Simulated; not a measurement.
# What a trial cell of TaBiO4 relaxes into

Method: DFT PBE, scalar-relativistic, plane waves, PAW. Cutoff 420 eV, Gaussian smearing, Γ-centred meshes. Cell and atoms relax first on a coarse mesh and then on a finer one. In between, the cell is made exact in the group found at 0.06 Å. In metals the finer mesh still leaves noise of several meV/atom or more. The steps can't lower the symmetry of their start. No spin polarisation in the relaxation; trial moments died out in a coarse test.

A trial structure of TaBiO4 was built thus: random cell by space group and Wyckoff sites (P6mm, No. 183). The dimensions are guesses.

```cif
data_structure
_symmetry_space_group_name_H-M 'P6mm'
_symmetry_Int_Tables_number 183
_cell_length_a 4.2819
_cell_length_b 4.2819
_cell_length_c 5.3851
_cell_angle_alpha 90.000
_cell_angle_beta 90.000
_cell_angle_gamma 120.000
_cell_volume 85.51
loop_
_atom_site_label
_atom_site_type_symbol
_atom_site_symmetry_multiplicity
_atom_site_Wyckoff_symbol
_atom_site_fract_x
_atom_site_fract_y
_atom_site_fract_z
_atom_site_occupancy
Ta1 Ta 1 a 0.00000 0.00000 0.25510 1
Bi1 Bi 1 a 0.00000 0.00000 0.87841 1
O1 O 3 c 0.50000 0.00000 0.55939 1
O2 O 1 a 0.00000 0.00000 0.53194 1
```

Energies over the elements count from the elements' standard structures at the same level (O₂ as a molecule), with no fitted energy shifts.

Q: Which structure results?

A: The symmetry stays P6mm (No. 183). The volume per atom grows by 55.4 %, from 14.3 to 22.2 Å³. The shortest distance goes from 1.49 Å (Ta–O) to 1.81 Å (Ta–O). The ratio c/a of the conventional cell changes by a factor of 1.75. The energy falls by about 3.8 eV/atom (the start's value is from the coarse mesh). The end is written in a standard setting, so origin, axes and order of atoms can differ from the start's. Conventional cell: a = 4.119 Å, c = 9.045 Å. Ta has 1 O at 1.81 Å and 6 O at 2.09 Å; Bi is surrounded by 1 O at 2.14 Å; O on a site of symmetry 2mm is surrounded by 4 O at 2.06 Å and 2 Ta at 2.09 Å; around O on a site of symmetry 6mm lie 1 Ta at 1.81 Å and 1 Bi at 2.14 Å.

```cif
data_structure
_symmetry_space_group_name_H-M 'P 1'
_symmetry_Int_Tables_number 1
_cell_length_a 4.1192
_cell_length_b 4.1192
_cell_length_c 9.0449
_cell_angle_alpha 90.000
_cell_angle_beta 90.000
_cell_angle_gamma 120.000
_cell_volume 132.91
loop_
_atom_site_label
_atom_site_type_symbol
_atom_site_fract_x
_atom_site_fract_y
_atom_site_fract_z
_atom_site_occupancy
Ta1 Ta 0.00000 0.00000 0.47198 1
Bi1 Bi 0.00000 0.00000 0.90846 1
O1 O 0.50000 0.00000 0.43048 1
O2 O 0.00000 0.50000 0.43048 1
O3 O 0.50000 0.50000 0.43048 1
O4 O 0.00000 0.00000 0.67174 1
```

Q: How does it come out in energy, and is it a metal?

A: The formation energy is −0.96 eV/atom and the gap on the 12×12×4 mesh of the 6-atom cell is 0 eV (a metal).

The last run used Gaussian smearing of 0.10 eV. No dispersion correction is applied, so the spacing and binding between layers, chains or molecules are poorly described. These runs have no spin–orbit coupling, which can matter for Bi and Ta. A structure relaxed within its symmetry needn't be a true minimum. Another cell of TaBiO4 relaxed alike, in Cmcm (a measured cell (COD)), lies 1.26 eV/atom lower, so this cell isn't the stable form at this level.

Wall-clock times, where recorded: PBE single point (3 runs, 6 atoms), 5.9 to 28 s each; PBE cell relaxation (3 runs, 6 to 12 atoms), 2.9 to 5.4 min each. They ran on one thread of Intel Xeon Platinum 8375C (Ice Lake). Launch command: `dft run input.yaml --threads 1 --pin off --max-ram 2560MiB --backend cpu --events-out ev --progress --plain --runs-dir out`. This isn't a like-for-like benchmark. The hosts were shared, so the times are rough. The program was a development build.
